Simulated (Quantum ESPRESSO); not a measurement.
# SiC (Moissanite 3C) (F-43m) in Quantum ESPRESSO: further runs, part 3 of 3

Quantum ESPRESSO 7.5. The steps go on from the part before.

## Step 5: Dielectric tensor, WC

Contents of pw.in:

```
&CONTROL
  calculation = 'scf'
  prefix = 'pwscf'
  outdir = './tmp'
  pseudo_dir = './pseudo'
  tprnfor = .true.
  tstress = .true.
  disk_io = 'low'
/
&SYSTEM
  ibrav = 0
  nat = 2
  ntyp = 2
  ecutwfc = 45
  ecutrho = 360
  nbnd = 9
  input_dft = 'wc'
  occupations = 'smearing'
  smearing = 'fd'
  degauss = 0.00367493
/
&ELECTRONS
  conv_thr = 4d-10
  electron_maxstep = 120
  mixing_beta = 0.5
/
ATOMIC_SPECIES
Si    28.0850 si_pbe_v1.uspp.F.UPF
C     12.0110 c_pbe_v1.2.uspp.F.UPF
CELL_PARAMETERS bohr
   0.0000000000    4.1177132256    4.1177132256
   4.1177132256    0.0000000000    4.1177132256
   4.1177132256    4.1177132256    0.0000000000
ATOMIC_POSITIONS bohr
Si     0.0000000000    0.0000000000    0.0000000000
C      6.1765698383    6.1765698383    6.1765698383
K_POINTS automatic
8 8 8 1 1 1
```

Contents of scf2.in:

```
&CONTROL
  calculation = 'scf'
  prefix = 'pwscf'
  outdir = './tmp'
  pseudo_dir = './pseudo'
  tprnfor = .true.
  tstress = .true.
  disk_io = 'low'
/
&SYSTEM
  ibrav = 0
  nat = 2
  ntyp = 2
  ecutwfc = 45
  ecutrho = 360
  nbnd = 9
  input_dft = 'wc'
  occupations = 'fixed'
/
&ELECTRONS
  conv_thr = 1d-13
  electron_maxstep = 120
  mixing_beta = 0.5
  startingpot = 'file'
  startingwfc = 'file'
/
ATOMIC_SPECIES
Si    28.0850 si_pbe_v1.uspp.F.UPF
C     12.0110 c_pbe_v1.2.uspp.F.UPF
CELL_PARAMETERS bohr
   0.0000000000    4.1177132256    4.1177132256
   4.1177132256    0.0000000000    4.1177132256
   4.1177132256    4.1177132256    0.0000000000
ATOMIC_POSITIONS bohr
Si     0.0000000000    0.0000000000    0.0000000000
C      6.1765698383    6.1765698383    6.1765698383
K_POINTS automatic
8 8 8 1 1 1
```

Contents of ph.in:

```
dielectric of SiC
&INPUTPH
  prefix = 'pwscf'
  outdir = './tmp'
  tr2_ph = 1d-18
  fildyn = 'dyn'
  niter_ph = 90
  alpha_mix(1) = 0.7
  epsil = .true.
  trans = .false.
  zeu = .true.
/
0.0000000000 0.0000000000 0.0000000000
```

Potentials or basis: GBRV 1.5 PBE.

Started as:

```bash
> OMP_NUM_THREADS=1 pw.x -in pw.in > pw.out
> OMP_NUM_THREADS=1 pw.x -in scf2.in > scf2.out
> OMP_NUM_THREADS=1 ph.x -in ph.in > ph.out
```

pw.out:

```text
This program is part of the open-source Quantum ESPRESSO suite
     for quantum simulation of materials; please cite
         "P. Giannozzi et al., J. Phys.:Condens. Matter 21 395502 (2009);
         "P. Giannozzi et al., J. Phys.:Condens. Matter 29 465901 (2017);
         "P. Giannozzi et al., J. Chem. Phys. 152 154105 (2020);
     in publications or presentations arising from this work. More details at

     IMPORTANT: XC functional enforced from input :
     Exchange-correlation= WC
                           (   1   4  11   4   0   0   0)
     Any further DFT definition will be discarded
     Please, verify this is what you really want

     Message from routine setup:
     using ibrav=0 with symmetry is DISCOURAGED, use correct ibrav instead

     G-vector sticks info
     --------------------
     sticks:   dense  smooth     PW     G-vecs:    dense   smooth      PW
     Sum         847     421    151                16145     5769    1139

     Using Slab Decomposition

     bravais-lattice index     =            0
     lattice parameter (alat)  =       5.8233  a.u.
     unit-cell volume          =     139.6363 (a.u.)^3
     number of atoms/cell      =            2
     number of atomic types    =            2
     number of electrons       =         8.00
     number of Kohn-Sham states=            9
     kinetic-energy cutoff     =      45.0000  Ry
     charge density cutoff     =     360.0000  Ry
     scf convergence threshold =      4.0E-10
     mixing beta               =       0.5000
     number of iterations used =            8  plain     mixing
     Exchange-correlation= WC
                           (   1   4  11   4   0   0   0)

     celldm(1)=   5.823326  celldm(2)=   0.000000  celldm(3)=   0.000000
     celldm(4)=   0.000000  celldm(5)=   0.000000  celldm(6)=   0.000000

     crystal axes: (cart. coord. in units of alat)
               a(1) = (   0.000000   0.707107   0.707107 )
               a(2) = (   0.707107   0.000000   0.707107 )
               a(3) = (   0.707107   0.707107   0.000000 )

     reciprocal axes: (cart. coord. in units 2 pi/alat)
               b(1) = ( -0.707107  0.707107  0.707107 )
               b(2) = (  0.707107 -0.707107  0.707107 )
               b(3) = (  0.707107  0.707107 -0.707107 )

     PseudoPot. # 1 for Si read from file:
     si_pbe_v1.uspp.F.UPF
     Pseudo is Ultrasoft + core correction, Zval =  4.0
     Generated by new atomic code, or converted to UPF format
     Using radial grid of  899 points,  6 beta functions with:
                l(1) =   0
                l(2) =   0
                l(3) =   1
                l(4) =   1
                l(5) =   2
                l(6) =   2
     Q(r) pseudized with  8 coefficients,  rinner =    0.900   0.900   0.900
                                                       0.900   0.900

     PseudoPot. # 2 for C  read from file:
     c_pbe_v1.2.uspp.F.UPF
     Pseudo is Ultrasoft + core correction, Zval =  4.0
     Generated by new atomic code, or converted to UPF format
     Using radial grid of  721 points,  4 beta functions with:
                l(1) =   0
                l(2) =   0
                l(3) =   1
                l(4) =   1
     Q(r) pseudized with  8 coefficients,  rinner =    1.100   1.100   1.100

     atomic species   valence    mass     pseudopotential
     Si                4.00    28.08500     Si( 1.00)
     C                 4.00    12.01100     C ( 1.00)

     24 Sym. Ops. (no inversion) found

   Cartesian axes

     site n.     atom                  positions (alat units)
         1        Si     tau(   1) = (   0.0000000   0.0000000   0.0000000  )
         2        C      tau(   2) = (   1.0606602   1.0606602   1.0606602  )

     number of k points=    60  Fermi-Dirac smearing, width (Ry)=  0.0037
                       cart. coord. in units 2pi/alat
        k(    1) = (   0.0441942   0.0441942   0.0441942), wk =   0.0078125
        k(    2) = (   0.1325825   0.1325825  -0.0441942), wk =   0.0234375
        k(    3) = (   0.2209709   0.2209709  -0.1325825), wk =   0.0234375
        k(    4) = (   0.3093592   0.3093592  -0.2209709), wk =   0.0234375
        k(    5) = (  -0.3093592  -0.3093592   0.3977476), wk =   0.0234375
        k(    6) = (  -0.2209709  -0.2209709   0.3093592), wk =   0.0234375
[... 52 lines left out ...]
        k(   59) = (   0.3093592   0.3093592   0.3093592), wk =   0.0078125
        k(   60) = (  -0.3093592  -0.3093592   0.9280777), wk =   0.0234375

     Dense  grid:    16145 G-vectors     FFT dimensions: (  36,  36,  36)

     Smooth grid:     5769 G-vectors     FFT dimensions: (  25,  25,  25)

     Initial potential from superposition of free atoms

     starting charge       7.9993, renormalised to       8.0000
     Starting wfcs are    8 randomized atomic wfcs +    1 random wfcs

     Self-consistent Calculation

     iteration #  1     ecut=    45.00 Ry     beta= 0.50
     Davidson diagonalization with overlap
     ethr =  1.00E-02,  avg # of iterations =  5.1

     total energy              =     -20.98631998 Ry
     estimated scf accuracy    <       0.41917106 Ry

     iteration #  2     ecut=    45.00 Ry     beta= 0.50
     Davidson diagonalization with overlap
     ethr =  5.24E-03,  avg # of iterations =  1.6
[... 36 lines left out ...]
     total energy              =     -21.08813542 Ry
     estimated scf accuracy    <       0.00000002 Ry

     iteration #  8     ecut=    45.00 Ry     beta= 0.50
     Davidson diagonalization with overlap
     ethr =  2.78E-10,  avg # of iterations =  1.3

     End of self-consistent calculation

          k = 0.0442 0.0442 0.0442 (   722 PWs)   bands (ev):

    -5.9419   8.9884   9.3626   9.3626  15.7555  16.7344  16.7802  16.7802
    23.3791

          k = 0.1326 0.1326-0.0442 (   705 PWs)   bands (ev):

    -5.5359   7.4382   8.6642   9.3110  15.9950  16.8669  16.9862  17.8346
    21.6740
[... 283 lines left out ...]
    -2.7613   1.2862   8.3914   8.3914  14.8111  16.6484  16.6484  19.3550
    25.2134

          k =-0.3094-0.3094 0.9281 (   709 PWs)   bands (ev):

    -2.2384   1.1273   7.0731   8.0760  14.8747  16.4880  17.3566  20.3288
    24.5153

     the Fermi energy is    10.1657 ev

!    total energy              =     -21.08813543 Ry
     estimated scf accuracy    <          3.8E-10 Ry
     smearing contrib. (-TS)   =      -0.00000000 Ry
     internal energy E=F+TS    =     -21.08813543 Ry

     The total energy is F=E-TS. E is the sum of the following terms:
     one-electron contribution =       5.62159324 Ry
     hartree contribution      =       2.30319745 Ry
     xc contribution           =      -8.08170435 Ry
     ewald contribution        =     -20.93122177 Ry

     convergence has been achieved in   8 iterations

     Forces acting on atoms (cartesian axes, Ry/au):

     atom    1 type  1   force =    -0.00000000   -0.00000000   -0.00000000
     atom    2 type  2   force =     0.00000000    0.00000000    0.00000000

     Total force =     0.000000     Total SCF correction =     0.000000

     Computing stress (Cartesian axis) and pressure

          total   stress  (Ry/bohr**3)                   (kbar)     P=       10.13
   0.00006890  -0.00000000   0.00000000           10.13       -0.00        0.00
   0.00000000   0.00006890   0.00000000            0.00       10.13        0.00
   0.00000000   0.00000000   0.00006890            0.00        0.00       10.13

=------------------------------------------------------------------------------=
   JOB DONE.
=------------------------------------------------------------------------------=
```

Results:

```
Free energy                             : -286.9187 eV
Pressure                                : 1.0 GPa
Electronic dielectric tensor (diagonal) : 7.05
Born charges (mean of the diagonal)     : Si +2.72; C -2.72 e
```

Electronic dielectric tensor:
```
7.05 0.00 0.00
0.00 7.05 0.00
0.00 0.00 7.05
```

Born effective charge tensors (e):
atom 1, Si
```
2.72 0.00 0.00
0.00 2.72 0.00
0.00 0.00 2.72
```
atom 2, C
```
-2.72  0.00  0.00
 0.00 -2.72  0.00
 0.00  0.00 -2.72
```

Caveat: the potentials were made for another functional, which shifts forces and pressure.

## Step 6: Overview

```tsv
level	potentials or basis	form of the LDA correlation	pressure (GPa)
LDA	GBRV 1.5 LDA	PZ81	-4.5
PBE	GBRV 1.5 PBE	-	3.0
PBEsol	GBRV 1.5 PBEsol	-	-0.2
WC	GBRV 1.5 PBE	-	1.0
```

Alike in all rows: task dielectric tensor; no spin polarisation; cell as given; k mesh 8 × 8 × 8, shifted; cutoff (eV) 612; smearing fermi-dirac 0.05 eV.

Caveats: the cell is more than 3 GPa from zero pressure, which shifts response properties (some runs); the potentials were made for another functional, which shifts forces and pressure (some runs).

Absolute energies hang on the potentials; compare differences alone.

## Step 7: Comparison with measurements

Step 2. A measured high-frequency dielectric constant of SiC is 6.49 (quoted in “Infrared properties of SiC particles”, 1999, arxiv:astro-ph/9903031); the calculated 6.97 misses it by +7.4 %.

Step 3. Measured high-frequency dielectric constant of SiC: 6.49 (quoted in “Infrared properties of SiC particles”, 1999, arxiv:astro-ph/9903031). This calculation gives 6.94 (+7.0 %).

Step 4. A measured high-frequency dielectric constant of SiC is 6.49 (quoted in “Infrared properties of SiC particles”, 1999, arxiv:astro-ph/9903031); the calculated 7.04 misses it by +8.5 %.

Step 5. Against the measured high-frequency dielectric constant of SiC, 6.49 (quoted in “Infrared properties of SiC particles”, 1999, arxiv:astro-ph/9903031), the calculated 7.05 is off by +8.6 %.
